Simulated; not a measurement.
BaCu2S2 (I4/mmm) from a database structure, relaxed with r2SCAN in a plane-wave code. The symmetry is I4/mmm (No. 139, tetragonal); conventional cell a = 3.888 Å, c = 12.641 Å, 19.11 Å³ an atom. Around Ba lie 8 S at 3.27 Å; around Cu lie 4 S at 2.39 Å; around S lie 4 Cu at 2.39 Å and 4 Ba at 3.27 Å.

The axes x, y and z are those of this cell:
```xyz
5
Lattice="-1.9441 1.9441 6.3205 1.9441 -1.9441 6.3205 1.9441 1.9441 -6.3205" Properties=species:S:1:pos:R:3 pbc="T T T"
Ba    0.0000    0.0000    0.0000
Cu    0.0000    1.9441    3.1603
Cu    1.9441    0.0000    3.1603
S     0.0000    0.0000    8.0922
S     0.0000    0.0000    4.5488
```

Unstrained: PBE gives a direct gap of 0.522 eV at Γ. r2SCAN gives a direct gap of 0.739 eV at Γ. The HSE06 gap is direct at Γ: 1.444 eV. Meshes: PBE 10×10×10, r2SCAN 10×10×10, HSE06 6×6×6. Strains are changes of length per length. After each strain the atoms were relaxed again with r2SCAN in this cell and within any symmetry left, so distortions that break it or need a larger cell weren't tested; points keep the names that they have in the unstrained zone. The values are computed, spin-unpolarised, and not measurements.

Question: Apply isotropic +3.96 % on every length. How far does the gap move, against the unstrained cell?

Answer: PBE: the gap goes from 0.522 to 0.658 eV (+0.135 eV); with r2SCAN the top three valence levels at Γ, grouped 2+1 from the top over 82 meV, become 2+1 over 20 meV. r2SCAN: the gap goes from 0.739 to 0.863 eV (+0.124 eV). HSE06: the gap goes from 1.444 to 1.569 eV (+0.125 eV). The r2SCAN energy rises by 52.9 meV an atom.

Question: Apply epitaxial -2.91 % in the xy plane, free normal strain +2.44 %. How far does the gap move, against the unstrained cell?

Answer: PBE: the gap goes from 0.522 to 0.406 eV (-0.116 eV); with r2SCAN the top three valence levels at Γ, grouped 2+1 from the top over 82 meV, become 2+1 over 506 meV. r2SCAN: the gap goes from 0.739 to 0.631 eV (-0.108 eV). HSE06: the gap goes from 1.444 to 1.342 eV (-0.102 eV). The r2SCAN energy rises by 13.7 meV an atom.

Question: Estimate what uniaxial -5.11 % along x, other directions held does to the gap.

Answer: PBE: the gap goes from 0.522 to 0.305 eV (-0.218 eV); with r2SCAN the top three valence levels at Γ, grouped 2+1 from the top over 82 meV, become 1+1+1 over 392 meV. r2SCAN: the gap goes from 0.739 to 0.535 eV (-0.204 eV). HSE06: the gap goes from 1.444 to 1.217 eV (-0.227 eV). The r2SCAN energy rises by 23.5 meV an atom.

Spin-orbit coupling is left out.

The splittings at Γ are without spin-orbit coupling, which regroups them where it is of like size.

Wall times with 5 atoms in the input: PBE single point (4 runs), 7.2 to 12 s each; r2SCAN single point (4 runs), 16 to 26 s each; HSE06 single point (4 runs), 4.4 to 5.5 min each. They ran on 4 threads of Arm Neoverse V1. Launch command: `dft run input.yaml --threads 4 --pin off --max-ram 4608MiB --backend cpu --events-out ev --progress --plain --runs-dir out`. The times give a sense of scale, and aren't a controlled comparison. The hosts were shared with other jobs. The program was a development build.
